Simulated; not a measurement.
# Te2Mo (Pm): settings compared

The runs below take Te2Mo through relaxation of cell and atoms, with RPBE, PBE+D4, revPBE.

Everything below comes from runs of the program. Logs are shortened: lines on timing, memory, paths and dates and some standing lists are left out, and cuts for length are marked.

## 1. The crystal as given

Symmetry: Pm, No. 6, monoclinic system. The conventional cell has a = 6.346 Å, b = 3.494 Å, c = 14.866 Å, α = 90.00°, β = 92.12°, γ = 90.00°. Te (site symmetry m) is surrounded by 3 Mo at 2.82 to 2.84 Å. Te (site symmetry m) has 3 Mo at 2.82 to 2.84 Å as nearest neighbours. Around Te (site symmetry m) lie 3 Mo at 2.70 to 2.71 Å. Around Te (site symmetry m) lie 3 Mo at 2.70 to 2.71 Å. Around Te (site symmetry m) lie 3 Mo at 2.70 to 2.71 Å. Around Te (site symmetry m) lie 3 Mo at 2.70 to 2.71 Å. Te (site symmetry m) is surrounded by 3 Mo at 2.82 to 2.84 Å. Te (site symmetry m) is surrounded by 3 Mo at 2.82 to 2.84 Å.

The cell is a database's computed one.

## 2. Relaxation of cell and atoms, RPBE

The input, input.yaml:

```yaml
crystal:
  lattice:
    - [6.3464495577, 0.0, 0.0]
    - [0.0, 3.49421554, 0.0]
    - [-0.5490254083, 0.0, 14.8561586148]
  atoms:
    - { symbol: Te, position: [0.06308657, 0.5, 0.40139181] }
    - { symbol: Te, position: [0.93626097, 0.0, 0.59892358] }
    - { symbol: Te, position: [0.56720469, 0.0, 0.36206281] }
    - { symbol: Te, position: [0.43253951, 0.5, 0.63827401] }
    - { symbol: Te, position: [0.09104745, 0.0, 0.13792275] }
    - { symbol: Te, position: [0.90945389, 0.5, 0.86175202] }
    - { symbol: Te, position: [0.58109276, 0.5, 0.09854983] }
    - { symbol: Te, position: [0.41934698, 0.0, 0.90115399] }
    - { symbol: Mo, position: [0.31968622, 0.0, 0.50682682] }
    - { symbol: Mo, position: [0.6797845, 0.5, 0.49352002] }
    - { symbol: Mo, position: [0.1814915, 0.5, 0.00653163] }
    - { symbol: Mo, position: [0.81900395, 0.0, 0.99308972] }
hamiltonian:
  xc: rpbe
  pseudopotentials: { kind: paw }
kpoints:
  mp_grid: { grid: [3, 6, 2] }
scf:
  occupations: { method: fermi_dirac, width: 0.05 }
output:
  forces: true
  stress: true
  eigenvalues: true
relax:
  f_tol: 0.01
  max_steps: 40
  cell: { stress_tol: 0.05 }
```

Potentials or basis: built-in PAW.

Run with:

```bash
$ dft run input.yaml --threads 4 --pin off --max-ram 11264MiB --backend cpu --events-out ev --progress --plain --runs-dir out
```

What it wrote:

```text
Warning: RAYON_NUM_THREADS=4 ignored (pool sized by the plan → 4); use --threads N
Engine: dft, aarch64-unknown-linux-gnu
Pseudopotentials: kind: paw
Pseudopotential: Te, paw, valence charge 16, recommended cutoff 420 eV (normal), Te.paw
Pseudopotential: Mo, paw, valence charge 14, recommended cutoff 420 eV (normal), Mo.paw
Functional definition: RPBE
  parameter kappa = 0.804
  parameter beta = 0.06672455060314922
  exchange = rpbe_x(kappa = kappa, mu = beta*pi^2/3)
  correlation = pbe_c(beta = beta)
Crystal: 12 atoms, lattice volume = 329.448 Å³
Basis set: ecut = 420 eV, 6429 PW (Γ), exchange–correlation on 90×48×200 points (8 copies of the dense FFT grid, shifted against one another)
Bands: 111, of which v1, the nominal top of the filled ones, is band 92 counted from 1 (91 counted from 0)
Symmetry: 2 space group operations
Space group: Pm (ITA 6), of the structure as read, at distance tolerance 6.9e-5 Å
k-points: 16 of 36 (time reversal used)
Non-local potential: Te, projectors of the file, l = 0: 2, l = 1: 2, l = 2: 2, l = 3: 2
Non-local potential: Mo, projectors of the file, l = 0: 3, l = 1: 2, l = 2: 2, l = 3: 1
PAW form: soft (Blöchl's): semilocal exchange-correlation on the pseudo side does not see the compensation charge
PAW frozen core: Te, regenerated for the run's functional, and the local potential with it (the file was generated under x = pbe(κ = 0.804, μ = 0.2195149727645171), c = pbe(β = 0.06672455060314922))
PAW frozen core: Mo, regenerated for the run's functional, and the local potential with it (the file was generated under x = pbe(κ = 0.804, μ = 0.2195149727645171), c = pbe(β = 0.06672455060314922))
PAW one-centre angular grid: Te, 590 points (default); XC on 64 Gauss nodes
PAW one-centre angular grid: Mo, 590 points (default); XC on 64 Gauss nodes
Initial density: superposition of atomic densities (neutral atoms: chi_scale 0, normalization atom), corrected by the library's trained network
Initial wavefunctions: pseudopotential atomic-orbital guess
Functional: x = rpbe, c = pbe(β = 0.06672455060314922)
SCF iter   1: F=—  HF=-75765.641618 eV  |F-HF|=—  |Δ(HF+E_count)|=         —  Δρ=4.98e-3  dr2=7.98e-2  ethr=1.77e-3  ⟨swp⟩=6.1  Hψ=6509  notcnv=0  defer=23
preconditioner: auto → LDOS  [metal: Δε(μ)=0.053 eV  Ē_g=7.124 eV  σ=0.050 eV  W_gap=0.26  n_scr=92 (ndim 8)  ℏωp=17.4 eV  f_vac=0.086  D(μ)=2.93/eV (n_scr^D=10)  β→1.0]
SCF iter   2: F=—  HF=-75765.688309 eV  |F-HF|=—  |Δ(HF+E_count)|=   4.67e-2  Δρ=4.31e-3  dr2=2.34e-1  ethr=4.34e-5  ⟨swp⟩=3.2  Hψ=3990  notcnv=0  defer=140
SCF iter   3: F=—  HF=-75765.668982 eV  |F-HF|=—  |Δ(HF+E_count)|=   1.93e-2  Δρ=2.04e-3  dr2=5.32e-2  ethr=4.34e-5  ⟨swp⟩=2.6  Hψ=2664  notcnv=0  defer=140
[... 240 lines left out ...]
  E_smearing   = -0.017987  (= −TS)
  E_closure    = -0.000000  (closes the sum)
  Σ components = -75765.991349   (vs F -75765.991349, Δ=0.00e0)
--- Forces (eV/Å), atoms counted from 1 ---
  atom   1  Te    -0.00003500     0.00000000     0.00025970
  atom   2  Te     0.00001684     0.00000000    -0.00026179
  atom   3  Te     0.00055612     0.00000000    -0.00025744
  atom   4  Te    -0.00054608     0.00000000     0.00027302
  atom   5  Te     0.00005726     0.00000000     0.00039185
  atom   6  Te    -0.00005491     0.00000000    -0.00039531
  atom   7  Te    -0.00037768     0.00000000    -0.00020881
  atom   8  Te     0.00036706     0.00000000     0.00021646
  atom   9  Mo    -0.00010909     0.00000000     0.00000213
  atom  10  Mo     0.00012412     0.00000000    -0.00005565
  atom  11  Mo    -0.00030467     0.00000000    -0.00012752
  atom  12  Mo     0.00030636     0.00000000     0.00016349
  max |Σ_I F_I| component: 3.24e-7 eV/Å
--- Stress (GPa, compression-positive) ---
       -0.003924       0.000000       0.000662
        0.000000      -0.009231       0.000000
        0.000662       0.000000       0.039309
  P = ⅓ Tr σ = 0.0087 GPa (0.087 kbar)
--- Band table (eV; the first three rows and the last of 16) ---
  k-point 0: bands = ["-53.2817", "-53.2817", "-53.2287", "-53.2286", "-29.1480", "-29.1478", "-29.1425", "-29.1423", "-29.1308", "-29.1307", "-29.1297", "-29.1296", "-29.0990", "-29.0988", "-29.0926", "-29.0924", "-29.0749", "-29.0747", "-29.0625", "-29.0623", "-29.0526", "-29.0524", "-29.0507", "-29.0505", "-28.9894", "-28.9894", "-28.9869", "-28.9868", "-28.9728", "-28.9728", "-28.9708", "-28.9707", "-28.9217", "-28.9217", "-28.9120", "-28.9119", "-28.8677", "-28.8677", "-28.8611", "-28.8610", "-28.8523", "-28.8523", "-28.8483", "-28.8483", "-27.4953", "-27.4952", "-27.4394", "-27.4393", "-27.3921", "-27.3921", "-27.2915", "-27.2914", "-27.2339", "-27.2338", "-27.0968", "-27.0967", "-4.8520", "-4.8485", "-3.9557", "-3.9490", "-3.1766", "-3.1756", "-2.9423", "-2.9401", "2.3463", "2.3519", "2.9257", "2.9847", "3.2809", "3.2903", "3.9588", "3.9773", "5.0841", "5.1226", "5.4379", "5.4386", "5.5405", "5.5406", "5.8672", "5.9492", "6.1816", "6.1917", "6.4828", "6.5610", "6.8139", "6.9071", "7.2130", "7.2141", "7.4595", "7.4897", "7.9818", "7.9844", "8.4187", "8.4376", "8.8359", "8.8364", "9.3908", "9.4660", "9.8147", "9.8891", "9.9768", "9.9789", "10.9088", "10.9469", "11.0502", "11.0624", "11.0647", "11.0663", "11.6864", "12.4732", "12.5100"]
[... 3 lines left out ...]
--- Relaxed structure (14 steps of the walk, 13 accepted, 2 SCFs on fresh bases) ---
  F+E_penalty+E_count = -75765.99134877 eV   max|allowed force component| = 5.561e-4 eV/Å   (the final SCF, on the basis selected at the relaxed cell)
  cell:  # Å, volume = 419.3089 Å³
    - [6.418156110667446, -4.881208445995992e-18, 0.0219830085385053]
    - [-2.6874860110224627e-18, 3.498527310654845, -1.9940080981626926e-16]
    - [-0.503769499536126, -8.473588782807494e-16, 18.672323743274266]
  atoms:
    - { symbol: Te, position: [0.06435207925428682, 0.5, 0.4205088891438465] }
    - { symbol: Te, position: [0.9351958699227866, 1.8302687613202877e-17, 0.579536258820081] }
    - { symbol: Te, position: [0.5727406301335888, -2.558059788867807e-17, 0.3891593368993829] }
    - { symbol: Te, position: [0.4268068156279815, 0.5, 0.6108858972122566] }
    - { symbol: Te, position: [0.08839560132172447, 2.5568358067211968e-17, 0.11083918826480287] }
    - { symbol: Te, position: [0.9120562465101862, 0.5, 0.8891152596601813] }
    - { symbol: Te, position: [0.5757019975323433, 0.5, 0.07949142873144475] }
    - { symbol: Te, position: [0.4247501926202401, -1.8228777708860712e-17, 0.9204630213088276] }
    - { symbol: Mo, position: [0.3193110287084427, 1.7818513062718034e-18, 0.5049393745985592] }
    - { symbol: Mo, position: [0.6802364833942708, 0.5, 0.49510597231414866] }
    - { symbol: Mo, position: [0.1813680727549053, 0.5, 0.004891588309870797] }
    - { symbol: Mo, position: [0.8190839722192448, -1.8626711835308828e-18, 0.9950627747365975] }
```

Run time: 5.1 min. Hardware: 4 threads of Arm Neoverse V2, shared host; peak memory 1.5 GiB.

Results:

- Free energy: -75765.9913 eV
- Relaxed volume: 34.94 Å³/atom
- Relaxed cell: a = 6.418 Å, b = 3.499 Å, c = 18.679 Å, α = 90.00°, β = 91.35°, γ = 90.00°
- Space group after relaxing (to 0.05 Å): P2_1/m (No. 11)
- Energy gained by relaxing: 27.4 meV/atom
- Ionic steps: 15
- Pressure after relaxing: 0.0 GPa
- Band gap on the k mesh: none (metal or under the smearing width)

Step by step:
| step | energy change (eV) | largest force (eV/Å) | volume (Å³) |
| --- | --- | --- | --- |
| 1 | 0.0000 | 0.3308 | 329.45 |
| 2 | -0.1132 | 0.0891 | 342.79 |
| 3 | -0.1651 | 0.0781 | 350.73 |
| 4 | -0.2210 | 0.0696 | 361.71 |
| 5 | -0.2590 | 0.1367 | 378.52 |
| 6 | -0.2628 | 0.0199 | 382.98 |
| 7 | -0.2631 | 0.0013 | 382.42 |
| 8 | -0.2907 | 0.0016 | 382.42 |
| 9 | -0.3033 | 0.0088 | 389.74 |
| 10 | -0.3187 | 0.0312 | 406.47 |
| 11 | -0.3210 | 0.0051 | 411.19 |
| 12 | -0.3203 | 0.0285 | 421.88 |
| 13 | -0.3214 | 0.0122 | 418.91 |
| 14 | -0.3214 | 0.0007 | 419.31 |
| 15 | -0.3284 | 0.0006 | 419.31 |

Final structure:
```
CELL_PARAMETERS angstrom
6.41816 0.00000 0.02198
0.00000 3.49853 0.00000
-0.50377 0.00000 18.67232
ATOMIC_POSITIONS crystal
Te 0.06435 0.50000 0.42051
Te 0.93520 0.00000 0.57954
Te 0.57274 0.00000 0.38916
Te 0.42681 0.50000 0.61089
Te 0.08840 0.00000 0.11084
Te 0.91206 0.50000 0.88912
Te 0.57570 0.50000 0.07949
Te 0.42475 0.00000 0.92046
Mo 0.31931 0.00000 0.50494
Mo 0.68024 0.50000 0.49511
Mo 0.18137 0.50000 0.00489
Mo 0.81908 0.00000 0.99506
```

Levels at points of the mesh, in eV from the Fermi level:
```
             k point  band 90  band 91  band 92  band 93  band 94  band 95
  (0.00, 0.00, 0.00)    -0.29     0.20     0.21     0.64     0.66     1.06
 (0.00, 0.00, -0.50)    -0.30     0.20     0.21     0.65     0.65     1.06
 (0.00, -0.50, 0.00)    -1.38    -1.37    -1.37     1.16     1.16     1.16
(0.00, -0.50, -0.50)    -1.38    -1.37    -1.37     1.16     1.16     1.16
```

Caveat: the volume moved by over 15 %; the plane-wave basis is chosen anew once the cell has moved, so the energies of steps on either side of that aren't comparable; this functional lacks dispersion, which binds the layers, so the pressure and a relaxed spacing across them are unreliable, and here the layers came unbound; the PAW data sets come from PBE, with cores solved anew for the run's functional, which leaves a small shift of forces and pressure.

## 3. Relaxation of cell and atoms, PBE+D4

Edit input.yaml of step 2 so:

```diff
@@ -19,6 +19,7 @@
 hamiltonian:
-  xc: rpbe
+  xc: pbe
   pseudopotentials: { kind: paw }
+  dispersion: d4
 kpoints:
-  mp_grid: { grid: [3, 6, 2] }
+  mp_grid: { grid: [4, 8, 2] }
 scf:
```

Potentials or basis: built-in PAW.

Run with:

```bash
$ dft run input.yaml --threads 4 --pin off --max-ram 11264MiB --backend cpu --events-out ev --progress --plain --runs-dir out
```

Wall time 6.5 min (4 threads of Arm Neoverse V2, shared host); peak memory 1.5 GiB.

Results (log left out):

* Free energy: -75673.3265 eV
* Relaxed volume: 24.41 Å³/atom
* Relaxed cell: a = 6.340 Å, b = 3.477 Å, c = 13.311 Å, α = 90.00°, β = 93.40°, γ = 90.00°
* Space group after relaxing (to 0.05 Å): P2_1/m (No. 11)
* Energy gained by relaxing: 30.2 meV/atom
* Ionic steps: 8
* Pressure after relaxing: 0.0 GPa
* Largest force after relaxing: 0.004 eV/Å
* Band gap on the k mesh: none (metal or under the smearing width)

Forces on the atoms (eV/Å):
```
Te   0.002  0.000  0.001
Te  -0.002  0.000 -0.001
Te  -0.001  0.000 -0.001
Te   0.001  0.000  0.001
Te  -0.002  0.000  0.003
Te   0.001  0.000 -0.004
Te  -0.002  0.000  0.003
Te   0.002  0.000 -0.003
Mo  -0.001  0.000 -0.002
Mo   0.002  0.000  0.003
Mo  -0.002  0.000 -0.001
Mo   0.002  0.000  0.001
```

Step by step:
| step | energy change (eV) | largest force (eV/Å) | volume (Å³) |
| --- | --- | --- | --- |
| 1 | 0.0000 | 0.1820 | 329.45 |
| 2 | -0.1845 | 0.0786 | 314.68 |
| 3 | -0.2647 | 0.0983 | 307.51 |
| 4 | -0.3457 | 0.1238 | 297.15 |
| 5 | -0.3626 | 0.0745 | 294.67 |
| 6 | -0.3677 | 0.0161 | 292.84 |
| 7 | -0.3679 | 0.0038 | 292.91 |
| 8 | -0.3623 | 0.0042 | 292.91 |

Final structure:
```cif
data_structure
_symmetry_space_group_name_H-M 'P 1'
_symmetry_Int_Tables_number 1
_cell_length_a 6.3402
_cell_length_b 3.4767
_cell_length_c 13.3112
_cell_angle_alpha 90.000
_cell_angle_beta 93.399
_cell_angle_gamma 90.000
_cell_volume 292.91
loop_
_atom_site_label
_atom_site_type_symbol
_atom_site_fract_x
_atom_site_fract_y
_atom_site_fract_z
_atom_site_occupancy
Te1 Te 0.05685 0.50000 0.39336 1
Te2 Te 0.94301 0.00000 0.60661 1
Te3 Te 0.56092 0.00000 0.34553 1
Te4 Te 0.43896 0.50000 0.65445 1
Te5 Te 0.09364 0.00000 0.15492 1
Te6 Te 0.90649 0.50000 0.84511 1
Te7 Te 0.58564 0.50000 0.10625 1
Te8 Te 0.41450 0.00000 0.89377 1
Mo1 Mo 0.31971 0.00000 0.50638 1
Mo2 Mo 0.68015 0.50000 0.49359 1
Mo3 Mo 0.18221 0.50000 0.00765 1
Mo4 Mo 0.81792 0.00000 0.99238 1
```

Levels at points of the mesh, in eV from the Fermi level:
```csv
k point,band 88,band 89,band 90,band 91,band 92,band 93,band 94,band 95,band 96,band 97
"(0.00, 0.00, 0.00)",-0.50,-0.40,-0.28,0.04,0.37,0.38,0.68,0.73,0.88,0.96
"(0.00, 0.00, -0.50)",-0.74,-0.16,-0.15,0.12,0.20,0.40,0.50,0.78,0.84,1.41
"(0.00, -0.50, 0.00)",-1.83,-1.66,-1.66,-1.43,-1.43,0.92,0.92,1.10,1.10,1.14
"(0.00, -0.50, -0.50)",-1.87,-1.63,-1.63,-1.53,-1.53,0.88,0.88,1.09,1.09,1.18
"(-0.50, 0.00, 0.00)",-1.04,-0.98,-0.95,-0.52,-0.46,-0.12,-0.09,0.74,0.75,1.41
"(-0.50, 0.00, -0.50)",-1.03,-0.98,-0.96,-0.59,-0.32,-0.04,-0.02,0.68,0.79,1.27
"(-0.50, -0.50, 0.00)",-1.93,-1.16,-1.16,-1.07,-1.07,0.92,0.92,1.00,1.00,1.66
"(-0.50, -0.50, -0.50)",-1.92,-1.15,-1.15,-1.07,-1.07,0.95,0.95,0.96,0.96,1.57
```

Caveat: the plane-wave basis is chosen anew once the cell has moved, so the energies of steps on either side of that aren't comparable. The run has no spin-orbit coupling, so splittings on Te are missing.

## 4. Relaxation of cell and atoms, revPBE

Edit input.yaml of step 3 so:

```diff
@@ -19,7 +19,6 @@
 hamiltonian:
-  xc: pbe
+  xc: revpbe
   pseudopotentials: { kind: paw }
-  dispersion: d4
 kpoints:
-  mp_grid: { grid: [4, 8, 2] }
+  mp_grid: { grid: [3, 6, 2] }
 scf:
```

Run with:

```bash
$ dft run input.yaml --threads 4 --pin off --max-ram 11264MiB --backend cpu --events-out ev --progress --plain --runs-dir out
```

Wall time 9.1 min (4 threads of Arm Neoverse V2, shared host); peak memory 1.6 GiB.

It converged, with:

```
Free energy                            : -75737.4387 eV
Relaxed volume                         : 37.74 Å³/atom
Relaxed cell                           : a = 6.404 Å, b = 3.490 Å, c = 20.267 Å, α = 90.00°, β = 91.10°, γ = 90.00°
Space group after relaxing (to 0.05 Å) : P2_1/m (No. 11)
Energy gained by relaxing              : 22.8 meV/atom
Ionic steps                            : 22
Pressure after relaxing                : 0.0 GPa
Largest force after relaxing           : 0.006 eV/Å
Band gap on the k mesh                 : none (metal or under the smearing width)
```

Forces in eV/Å, atoms in the order of the input:
```
Te   0.000  0.000  0.003
Te   0.000  0.000 -0.003
Te   0.000  0.000  0.006
Te   0.000  0.000 -0.006
Te   0.000  0.000 -0.006
Te   0.000  0.000  0.006
Te   0.000  0.000 -0.003
Te   0.000  0.000  0.003
Mo   0.003  0.000  0.000
Mo  -0.003  0.000  0.000
Mo  -0.003  0.000  0.000
Mo   0.003  0.000  0.000
```

Step by step:
| step | energy change (eV) | largest force (eV/Å) | volume (Å³) |
| --- | --- | --- | --- |
| 1 | 0.0000 | 0.2972 | 329.45 |
| 2 | -0.0823 | 0.0720 | 341.28 |
| 3 | -0.1228 | 0.0564 | 349.10 |
| 4 | -0.1672 | 0.0486 | 360.57 |
| 5 | -0.1956 | 0.1183 | 376.74 |
| 6 | -0.1980 | 0.0208 | 380.43 |
| 7 | -0.1983 | 0.0040 | 379.92 |
| 8 | -0.2234 | 0.0039 | 379.92 |
| 9 | -0.2370 | 0.0082 | 388.48 |
| 10 | -0.2531 | 0.0375 | 405.34 |
| 11 | -0.2573 | 0.0065 | 412.23 |
| 12 | -0.2552 | 0.0579 | 425.95 |
| 13 | -0.2583 | 0.0032 | 418.27 |
| 14 | -0.2581 | 0.0155 | 420.79 |
| 15 | -0.2581 | 0.0006 | 420.81 |
| 16 | -0.2672 | 0.0007 | 420.81 |
| 17 | -0.2690 | 0.0011 | 429.07 |
| 18 | -0.2692 | 0.0601 | 445.26 |
| 19 | -0.2697 | 0.0170 | 447.95 |
| 20 | -0.2690 | 0.0087 | 454.01 |
| 21 | -0.2693 | 0.0061 | 452.86 |
| 22 | -0.2738 | 0.0062 | 452.86 |

Final structure:
```
Te Mo
1.0
     6.40440    0.00000    0.02980
     0.00000    3.48957    0.00000
    -0.48428    0.00000   20.26114
Te Mo
8 4
Direct
  0.06529 0.50000 0.42677
  0.93428 0.00000 0.57330
  0.57411 0.00000 0.39790
  0.42546 0.50000 0.60218
  0.08700 0.00000 0.10210
  0.91343 0.50000 0.89782
  0.57464 0.50000 0.07323
  0.42578 0.00000 0.92669
  0.31921 0.00000 0.50455
  0.68036 0.50000 0.49553
  0.18134 0.50000 0.00447
  0.81909 0.00000 0.99545
```

Levels at points of the mesh, in eV from the Fermi level:
```
             k point  band 90  band 91  band 92  band 93  band 94  band 95
  (0.00, 0.00, 0.00)    -0.30     0.22     0.22     0.65     0.66     1.08
 (0.00, 0.00, -0.50)    -0.30     0.22     0.22     0.65     0.65     1.08
 (0.00, -0.50, 0.00)    -1.39    -1.38    -1.38     1.17     1.17     1.17
(0.00, -0.50, -0.50)    -1.38    -1.38    -1.38     1.17     1.17     1.17
```

Caveat: the volume moved by over 15 %; the plane-wave basis is chosen anew once the cell has moved, so the energies of steps on either side of that aren't comparable; this functional lacks dispersion, which binds the layers, so the pressure and a relaxed spacing across them are unreliable, and here the layers came unbound; the PAW data sets come from PBE, with cores solved anew for the run's functional, which leaves a small shift of forces and pressure. The run has no spin-orbit coupling, so splittings on Te are missing.

## 5. Overview

| level | k mesh | gap on the mesh (eV) | pressure (GPa) | relaxed volume (Å³/atom) |
| --- | --- | --- | --- | --- |
| RPBE | 3 × 6 × 2 | none | 0.0 | 34.94 |
| PBE+D4 | 4 × 8 × 2 | none | 0.0 | 24.41 |
| revPBE | 3 × 6 × 2 | none | 0.0 | 37.74 |

Alike in all rows: task relaxation of cell and atoms; potentials or basis built-in PAW; no spin polarisation; cell relaxed; cutoff (eV) 420; smearing fermi-dirac 0.05 eV.

Caveats: the plane-wave basis is chosen anew once the cell has moved, so the energies of steps on either side of that aren't comparable; the volume moved by over 15 % (some runs); this functional lacks dispersion, which binds the layers, so the pressure and a relaxed spacing across them are unreliable, and here the layers came unbound (some runs); the PAW data sets come from PBE, with cores solved anew for the run's functional, which leaves a small shift of forces and pressure (some runs).

Total energies depend on the potentials used, so only differences within one code and one set of settings carry meaning.
